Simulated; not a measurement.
YSi2Ni2:

```
Y Ni Si
1.0
    -1.97950    1.97950    4.77500
     1.97950   -1.97950    4.77500
     1.97950    1.97950   -4.77500
Y Ni Si
1 2 2
Direct
  0.00000 0.00000 0.00000
  0.25000 0.75000 0.50000
  0.75000 0.25000 0.50000
  0.63000 0.63000 0.00000
  0.37000 0.37000 0.00000
```

| Item | Value |
| --- | --- |
| Program | unnamed code |
| Task | single point |
| Functional | PBE |
| Potentials or basis | built-in PAW |
| Cutoff | 420 eV (not typed: the program's choice for these potentials) |
| k mesh | 9 × 9 × 9 |
| Occupations | fermi-dirac, width 0.05 eV |
| Spin | collinear spin, ferromagnetic start |
| Starting moments | [0.0, 1.0, 1.0, 0.0, 0.0] μB |

On this cell: pressure 1.3 GPa; largest force 0.445 eV/Å; net moment 0.00 μB per cell; band gap on the k mesh none (metal or under the smearing width).

The same run follows on a disturbed copy (atoms moved at random, drawn with an rms of 0.05 Å):

```xyz
5
Lattice="-1.9795 1.9795 4.7750 1.9795 -1.9795 4.7750 1.9795 1.9795 -4.7750" Properties=species:S:1:pos:R:3 pbc="T T T"
Y    -0.0879    0.0129   -0.0247
Ni    1.9869   -0.0068    2.4208
Ni    0.0336    1.9399    2.3708
Si    0.0440   -0.0224    5.9885
Si    0.0065   -0.0289    3.5612
```

Task: What does the disturbed cell give?

Result: The energy (extrapolated to zero smearing) moves by +9.4 meV/atom; pressure 1.2 GPa; largest force 0.832 eV/Å; net moment 0.00 μB per cell; band gap on the k mesh none (metal or under the smearing width).

Forces on the atoms (eV/Å):
```
Y    0.765 -0.270  0.186
Ni  -0.035 -0.102 -0.306
Ni  -0.043  0.129  0.061
Si  -0.453  0.181  0.028
Si  -0.234  0.061  0.032
```

Stress tensor (GPa, compression positive):
```
 1.80 -0.23  0.12
-0.23  0.97 -0.40
 0.12 -0.40  0.82
```

Caveats: the starting moments weren't kept.

Time and hardware: of two timed runs behind this (PBE single point; inputs of 5 atoms), the shorter took 23 s of wall time and the longer 3.6 min, on 2 threads of Arm Neoverse V1. Launch command: `dft run input.yaml --threads 2 --pin off --max-ram 5120MiB --backend cpu --events-out ev --progress --plain --runs-dir out`. The hosts were shared with other jobs. The program was a development build.
